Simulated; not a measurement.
# ZrN (Fm-3m): a series of runs

Aim: see how the results for ZrN move with the level of theory and the settings. Levels: PBEsol, LDA, r2SCAN+rVV10. Tasks: elastic constants, density of states, projected density of states.

Program: an electronic-structure code. These are calculated values, not measurements. Logs are shortened: lines on timing, memory, paths and dates and some standing lists are left out, and cuts for length are marked.

### Step 1. The crystal as given

Symmetry: Fm-3m, No. 225, cubic system. Conventional cell: a = 4.600 Å, b = 4.600 Å, c = 4.600 Å, α = 90.00°, β = 90.00°, γ = 90.00°. Zr (site symmetry m-3m) has 6 N at 2.30 Å as nearest neighbours. N (site symmetry m-3m) has 6 Zr at 2.30 Å as nearest neighbours.

### Step 2. Elastic constants, PBEsol

Input file input.yaml:

```yaml
crystal:
  lattice:
    - [0.0, 2.3, 2.3]
    - [2.3, 0.0, 2.3]
    - [2.3, 2.3, 0.0]
  atoms:
    - { symbol: Zr, position: [0.5, 0.5, 0.5] }
    - { symbol: "N", position: [0.0, 0.0, 0.0] }
hamiltonian:
  xc: pbesol
  pseudopotentials: { kind: paw, core: small }
kpoints:
  mp_grid: { grid: [6, 6, 6] }
scf:
  occupations: { method: methfessel_paxton, width: 0.025 }
  mixing: { preconditioner: kerker }
  convergence: { dr2_threshold: 1.0e-05 }
output:
  forces: true
  stress: true
elastic:
  mode: relaxed_ion
  stencil: two_point
```

Potentials or basis: built-in PAW.

Started as:

```bash
$ dft run input.yaml --threads 1 --pin off --max-ram 2560MiB --backend cpu --events-out ev --progress --plain --runs-dir out
```

What it wrote:

```text
Warning: of Zr the run reads no dataset of the core that `hamiltonian.pseudopotentials.core` asks for: this build lists none beside the file that it uses, or the input names that file
Warning: elastic: scf.convergence.dr2_threshold = 1e-5 eV (typed) is looser than the 1e-10 eV advised at elastic.amplitude = 2e-3. Elastic constants divide stress differences by the amplitude, so a small SCF error in a stress becomes a large one in a constant, unseen in the output: at amplitude 2e-3 the clamped-ion constants of small cells erred by tens of per cent at 1e-7 eV and about one at 1e-10. Remove the key (the batch's default is 1e-13 eV) or set it to 1e-10 eV or tighter; if the SCF cannot reach that, raise elastic.amplitude (its page has the limits): up to 8e-3 the advised threshold grows with its square
Warning: scf.convergence.dr2_threshold = 1e-5 eV is looser than this run's default, which is 1e-7 eV or tighter. The error in the forces grows as the threshold's square root, so leave the key out unless less accurate forces are enough
Warning: RAYON_NUM_THREADS=1 ignored (pool sized by the plan → 1); use --threads N
Engine: dft, aarch64-unknown-linux-gnu
Pseudopotentials: kind: paw
Pseudopotential: Zr, paw, valence charge 12, recommended cutoff 420 eV (normal), Zr.paw
Pseudopotential: N, paw, valence charge 5, recommended cutoff 420 eV (normal), N.paw
Functional definition: PBEsol
  exchange = pbesol_x
  correlation = pbesol_c
Crystal: 2 atoms, lattice volume = 24.334 Å³
Basis set: ecut = 420 eV, 531 PW (Γ), exchange–correlation on 48×48×48 points (8 copies of the dense FFT grid, shifted against one another)
Bands: 13, of which v1, the nominal top of the filled ones, is band 9 counted from 1 (8 counted from 0)
Symmetry: 48 space group operations
Space group: Fm-3m (ITA 225), of the structure as read, at distance tolerance 2.9e-5 Å
k-points: 16 of 216
Non-local potential: Zr, projectors of the file, l = 0: 3, l = 1: 2, l = 2: 2, l = 3: 2
Non-local potential: N, projectors of the file, l = 0: 2, l = 1: 2, l = 2: 1
PAW form: soft (Blöchl's): semilocal exchange-correlation on the pseudo side does not see the compensation charge
PAW frozen core: Zr, regenerated for the run's functional, and the local potential with it (the file was generated under x = pbe(κ = 0.804, μ = 0.2195149727645171), c = pbe(β = 0.06672455060314922))
PAW frozen core: N, regenerated for the run's functional, and the local potential with it (the file was generated under x = pbe(κ = 0.804, μ = 0.2195149727645171), c = pbe(β = 0.06672455060314922))
PAW one-centre angular grid: Zr, 590 points (default); XC on 64 Gauss nodes
PAW one-centre angular grid: N, 110 points (default); XC on 64 Gauss nodes
Initial density: superposition of atomic densities (neutral atoms: chi_scale 0, normalization atom), corrected by the library's trained network
Initial wavefunctions: pseudopotential atomic-orbital guess
Functional: x = pbesol(κ = 0.804, μ = 0.12345679012345678), c = pbesol(β = 0.046)
SCF iter   1: F=—  HF=-4510.992666 eV  |F-HF|=—  |Δ(HF+E_count)|=         —  Δρ=1.03e-2  dr2=2.50e-2  ethr=1.77e-3  ⟨swp⟩=5.4  Hψ=1030  notcnv=0
SCF iter   2: F=—  HF=-4510.986412 eV  |F-HF|=—  |Δ(HF+E_count)|=   6.25e-3  S|Δr|=    0.00e0  Δρ=2.18e-3  dr2=1.08e-3  ethr=1.47e-4  ⟨swp⟩=2.0  Hψ=398  notcnv=0  defer=7
SCF iter   3: F=—  HF=-4510.986199 eV  |F-HF|=—  |Δ(HF+E_count)|=   2.13e-4  S|Δr|=    0.00e0  Δρ=1.21e-3  dr2=3.33e-4  ethr=6.34e-6  ⟨swp⟩=2.0  Hψ=294  notcnv=0  defer=7
SCF iter   4: F=—  HF=-4510.986100 eV  |F-HF|=—  |Δ(HF+E_count)|=   9.82e-5  S|Δr|=    0.00e0  Δρ=1.76e-4  dr2=5.64e-6  ethr=5.88e-8  ⟨swp⟩=5.9  Hψ=1254  notcnv=0
SCF iter   5: F=-4510.986101 eV  HF=-4510.986101 eV  |F-HF|=1.72e-8  |Δ(HF+E_count)|=   1.55e-7  S|Δr|=    0.00e0  Δρ=3.52e-5  dr2=1.81e-7  ethr=3.32e-8  ⟨swp⟩=5.6  Hψ=968  notcnv=0
SCF 1 converged in 5 iterations: F = -4510.986101 eV  dr2 = 1.81e-7
Crystal: 2 atoms, lattice volume = 24.285 Å³
Basis set: ecut = 420 eV, 499 PW (Γ), exchange–correlation on 48×48×48 points (8 copies of the dense FFT grid, shifted against one another)
Symmetry: 16 space group operations
k-points: 30 of 216
Initial density: handed on by an earlier stage of this run
Initial wavefunctions: those handed on with the density
iter 1 solved again at ethr=3.23e-7 eV; its pass at ethr=3.10e-3 eV (dr2=5.48e-5 eV) is discarded
SCF iter   1: F=—  HF=-4510.988404 eV  |F-HF|=—  |Δ(HF+E_count)|=         —  Δρ=5.43e-4  dr2=6.13e-5  ethr=3.23e-7  ⟨swp⟩=2.1  Hψ=2353  notcnv=0  defer=11
SCF iter   2: F=—  HF=-4510.988387 eV  |F-HF|=—  |Δ(HF+E_count)|=   1.62e-5  S|Δr|=    0.00e0  Δρ=2.58e-4  dr2=1.39e-5  ethr=3.23e-7  ⟨swp⟩=2.2  Hψ=465  notcnv=0  defer=11
SCF iter   3: F=-4510.988381 eV  HF=-4510.988382 eV  |F-HF|=1.53e-6  |Δ(HF+E_count)|=   5.22e-6  S|Δr|=    0.00e0  Δρ=9.80e-5  dr2=2.56e-6  ethr=5.88e-8  ⟨swp⟩=5.0  Hψ=1396  notcnv=0
SCF 2 converged in 3 iterations: F = -4510.988381 eV  dr2 = 2.56e-6
Crystal: 2 atoms, lattice volume = 24.383 Å³
iter 1 solved again at ethr=1.61e-8 eV; its pass at ethr=3.10e-3 eV (dr2=2.73e-6 eV) is discarded
SCF iter   1: F=—  HF=-4510.983458 eV  |F-HF|=—  |Δ(HF+E_count)|=         —  Δρ=1.06e-4  dr2=2.71e-6  ethr=1.61e-8  ⟨swp⟩=1.4  Hψ=2175  notcnv=0  defer=12
SCF iter   2: F=-4510.983456 eV  HF=-4510.983457 eV  |F-HF|=4.13e-7  |Δ(HF+E_count)|=   7.23e-7  S|Δr|=    0.00e0  Δρ=6.79e-5  dr2=1.14e-6  ethr=1.60e-8  ⟨swp⟩=3.0  Hψ=1348  notcnv=0
SCF 3 converged in 2 iterations: F = -4510.983456 eV  dr2 = 1.14e-6
Basis set: ecut = 420 eV, 527 PW (Γ), exchange–correlation on 48×48×48 points (8 copies of the dense FFT grid, shifted against one another)
Symmetry: 8 space group operations
k-points: 46 of 216
iter 1 solved again at ethr=1.29e-8 eV; its pass at ethr=3.10e-3 eV (dr2=2.18e-6 eV) is discarded
SCF iter   1: F=—  HF=-4510.986063 eV  |F-HF|=—  |Δ(HF+E_count)|=         —  Δρ=1.22e-4  dr2=2.15e-6  ethr=1.29e-8  ⟨swp⟩=2.2  Hψ=3666  notcnv=0  defer=22
SCF iter   2: F=-4510.986062 eV  HF=-4510.986062 eV  |F-HF|=3.53e-7  |Δ(HF+E_count)|=   6.57e-7  S|Δr|=    0.00e0  Δρ=7.26e-5  dr2=8.46e-7  ethr=1.27e-8  ⟨swp⟩=3.1  Hψ=2122  notcnv=0
SCF 4 converged in 2 iterations: F = -4510.986062 eV  dr2 = 8.46e-7
iter 1 solved again at ethr=7.31e-9 eV; its pass at ethr=3.10e-3 eV (dr2=1.24e-6 eV) is discarded
SCF iter   1: F=—  HF=-4510.986063 eV  |F-HF|=—  |Δ(HF+E_count)|=         —  Δρ=8.89e-5  dr2=1.25e-6  ethr=7.31e-9  ⟨swp⟩=1.1  Hψ=3295  notcnv=0  defer=22
SCF iter   2: F=-4510.986062 eV  HF=-4510.986062 eV  |F-HF|=1.31e-7  |Δ(HF+E_count)|=   4.81e-7  S|Δr|=    0.00e0  Δρ=4.98e-5  dr2=4.24e-7  ethr=7.31e-9  ⟨swp⟩=4.0  Hψ=1836  notcnv=0
SCF 5 converged in 2 iterations: F = -4510.986062 eV  dr2 = 4.24e-7
SCF converged after 5 iterations
Stability not checked: this state was not tested for a lower state beside it, because cold or Methfessel-Paxton smearing, or corrected tetrahedra, fill the levels in a way that the test cannot read (fill_not_monotonic; see scf.lower_state_search)
Free energy (F): -4510.986101 eV
Harris-Foulkes:  -4510.986101 eV  (|F-HF|=1.72e-8)
Internal energy: -4510.985910 eV  (E = F + TS)
E sigma→0 (E₀):  -4510.986053 eV
Entropy (-TS):   -0.000191 eV (-0.096 meV/atom)
Fermi energy:    17.473280 eV
--- Per-component energies (eV) ---
  E_band       = -30.700229
  E_kinetic    = 465.850535
  E_local      = -628.574755  (includes V_loc(G=0)·N_el)
  E_nonlocal   = 124.748408
  E_hartree    = 187.978633
  E_xc         = -222.127604
  E_vxc        = -269.226458  (∫ρ·V_xc dr)
  E_paw        = -3021.614001  (= ΣΔE_a)
  E_vpaw       = -99.454376  (= ΣTr[D̂ρ^β])
  E_aug_tail   = 0.000110  (compensation charges beyond the density's cutoff)
  E_ewald      = -1417.441055
  E_core_change = 0.193819  (= ΣΔE_core)
  E_smearing   = -0.000191  (= −TS)
  E_closure    = -0.000000  (closes the sum)
  Σ components = -4510.986101   (vs F -4510.986101, Δ=0.00e0)
--- Forces (eV/Å), atoms counted from 1 ---
  atom   1  Zr     0.00000000     0.00000000     0.00000000
  atom   2  N     -0.00000000     0.00000000     0.00000000
  max |Σ_I F_I| component: 3.20e-29 eV/Å
--- Stress (GPa, compression-positive) ---
       -8.081140       0.000000       0.000000
        0.000000      -8.081140      -0.000000
        0.000000       0.000000      -8.081140
  P = ⅓ Tr σ = -8.0811 GPa (-80.811 kbar)
--- Band table (eV; the first three rows and the last of 16) ---
  k-point 0: bands = ["-32.1545", "-9.8095", "-9.8095", "-9.8095", "1.1867", "14.7413", "14.7413", "14.7413", "16.9213", "16.9213", "16.9213", "18.8831", "18.8831"]
  k-point 1: bands = ["-32.1205", "-10.1187", "-9.8328", "-9.8328", "1.7105", "12.9759", "13.5605", "13.5605", "17.4655", "17.6475", "17.6475", "20.5797", "20.5797"]
  k-point 2: bands = ["-32.0517", "-10.6839", "-9.8789", "-9.8789", "2.7942", "10.6993", "12.2038", "12.2038", "18.6901", "19.2732", "19.2732", "22.9928", "23.4017"]
  k-point 15: bands = ["-31.9725", "-10.5820", "-10.3037", "-10.2055", "2.1777", "12.4453", "12.6493", "12.7812", "16.6827", "20.0104", "21.7529", "21.8418", "22.9660"]
--- Elastic constants: 2 strain directions × 2 members + reference (group order 48) ---
  dense FFT box of the reference and of every strained cell: 24×24×24
  strains applied: 11, 23; error gains: componentwise 1.00 (the most a stress slope's error grows in a printed constant), spectral 1.73 (1 for all six strains in a standard setting)
  C = ∂σ_k/∂η_j (tension-positive GPa; Voigt order 11 22 33 23 13 12):
       518.642     91.049     91.049      0.000     -0.000     -0.000
        91.049    518.642     91.049     -0.000     -0.000     -0.000
        91.049     91.049    518.642     -0.000      0.000     -0.000
         0.000     -0.000     -0.000    141.082      0.000     -0.000
        -0.000      0.000     -0.000     -0.000    141.082      0.000
         0.000     -0.000     -0.000     -0.000      0.000    141.082
  reference stress σ⁰ (GPa):      8.081      8.081      8.081      0.000     -0.000     -0.000
  C* (energy form; C + prestress term) asymmetry max|C*_kj − C*_jk| = 2.842e-14 GPa — a small one proves nothing (zero by symmetry where the batch's group is 432, −43m or m−3m); a large one is finite-difference/SCF noise where every solve meets its electron count
  moduli (Voigt/Reuss/Hill, GPa): K = 233.58/233.58/233.58   G = 170.17/163.30/166.73   E = 404.06   ν = 0.212
  mechanically stable: yes (min eigenvalue of sym C = 141.08 GPa)
  strain η (Voigt 11):  stress-route row diagonal C_11 = 518.64 GPa, energy-path curvature d²(F+E_count+ΔE)/dδ²/Ω₀ = 533.51 GPa
         δ    σ_11 (GPa)             F (eV)   n_scf  n_hpsi   n_pw
    -2.000e-3       7.0355       -4510.9883806       3    4634    499   relax 0 steps, max|allowed force component| 4.14e-30 eV/Å
     2.000e-3       9.1101       -4510.9834565       2    3943    531   relax 0 steps, max|allowed force component| 1.20e-29 eV/Å
  strain η (Voigt 23):  stress-route row diagonal C_44 = 141.08 GPa, energy-path curvature d²(F+E_count+ΔE)/dδ²/Ω₀ = 139.39 GPa
         δ    σ_23 (GPa)             F (eV)   n_scf  n_hpsi   n_pw
    -2.000e-3      -0.2817       -4510.9860620       2    6432    527   relax 0 steps, max|allowed force component| 4.61e-29 eV/Å
     2.000e-3       0.2826       -4510.9860621       2    5775    527   relax 0 steps, max|allowed force component| 7.49e-30 eV/Å
```

Run time: 3.5 s. Hardware: 1 thread of Arm Neoverse V1, shared host; peak memory 0.29 GiB.

The run converged, but some of its settings lie outside the range that counts as converged (typed here: scf.mixing.preconditioner = kerker; scf.convergence.dr2_threshold = 1e-05), so its numbers aren't taken as properties of the crystal.

Results:

* Free energy: -4510.9861 eV
* Pressure: -8.1 GPa
* Band gap on the k mesh: none (metal or under the smearing width)
* Elastic constants C11, C12, C44: 519, 91, 141 GPa
* Voigt bulk modulus: 234 GPa

Caveat: the k mesh is coarse (spacing up to 0.39 Å⁻¹), so the values aren't converged; the cell is more than 3 GPa from zero pressure, which shifts response properties; elastic constants of metals need much finer meshes, so these are rough; the pressure holds a Pulay correction of +0.4 GPa for the finite cutoff; the PAW data sets come from PBE, with cores solved anew for the run's functional, which leaves a small shift of forces and pressure.

[end of part 1 of 2]
